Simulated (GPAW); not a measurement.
Input of a GPAW 26.7.0 run:

File run.py:

```python
from ase import Atoms
from ase.filters import FrechetCellFilter
from ase.io import write
from ase.optimize import BFGS
from ase.units import GPa
from gpaw import GPAW, PW, setup_paths

setup_paths.insert(0, '.')

atoms = Atoms(['Cl', 'Li'],
              cell=[[0.0, 2.56477, 2.56477],
                    [2.56477, 0.0, 2.56477],
                    [2.56477, 2.56477, 0.0]],
              scaled_positions=[[0.5, 0.5, 0.5],
                                [0.0, 0.0, 0.0]],
              pbc=True)

calc = GPAW(mode=PW(800),
            xc='PBEsol',
            kpts={'size': (9, 9, 9), 'gamma': True},
            occupations={'name': 'fermi-dirac', 'width': 0.05},
            nbands=11,
            convergence={'density': 1e-05, 'forces': 0.0001},
            maxiter=150,
            txt='gpaw.txt')
atoms.calc = calc
opt = BFGS(FrechetCellFilter(atoms, scalar_pressure=10 * GPa), trajectory='relax.traj', logfile='-')
done = opt.run(fmax=0.02, steps=60)
calc.write('gs.gpw')
write('result.traj', atoms)
print('Converged:', done)
print('Cell:', atoms.cell.cellpar().round(4))
print('Volume:', round(atoms.get_volume(), 4))
print(atoms.get_scaled_positions().round(5))
```

Potentials or basis: PAW data sets generated in the run's folder for this functional, pw.

Run with:

```bash
$ gpaw-setup -f PBEsol Cl Li
$ OMP_NUM_THREADS=1 python run.py
```

Problem. Estimate the relaxed volume.

Solution. 13.48 Å³/atom.

Problem. What does it give for the space group after relaxing (to 0.05 Å)?

Solution. Fm-3m (No. 225).

Problem. Estimate the relaxed cell.

Solution. a = 3.365 Å, b = 3.365 Å, c = 3.365 Å, α = 60.00°, β = 60.00°, γ = 60.00°.

Step by step:
| step | energy change (eV) | largest force (eV/Å) | pressure (GPa) | volume (Å³) |
| --- | --- | --- | --- | --- |
| 1 | 0.0000 | 0.0000 | -1.17 | 33.74 |
| 2 | -0.0040 | 0.0000 | -0.37 | 32.90 |
| 3 | 0.2241 | 0.0000 | 13.35 | 25.85 |
| 4 | 0.1324 | 0.0000 | 9.46 | 27.14 |
| 5 | 0.1440 | 0.0000 | 9.98 | 26.95 |

Caveat: the real-space grid changes only in steps as the cell moves; the volume moved by over 15 % at a fixed basis, so the end points are rough.

Time and hardware: the PBEsol cell relaxation behind this (2 atoms in its input) took 59 s of wall time on one thread of Arm Neoverse V1. The host was shared, so the time is rough.
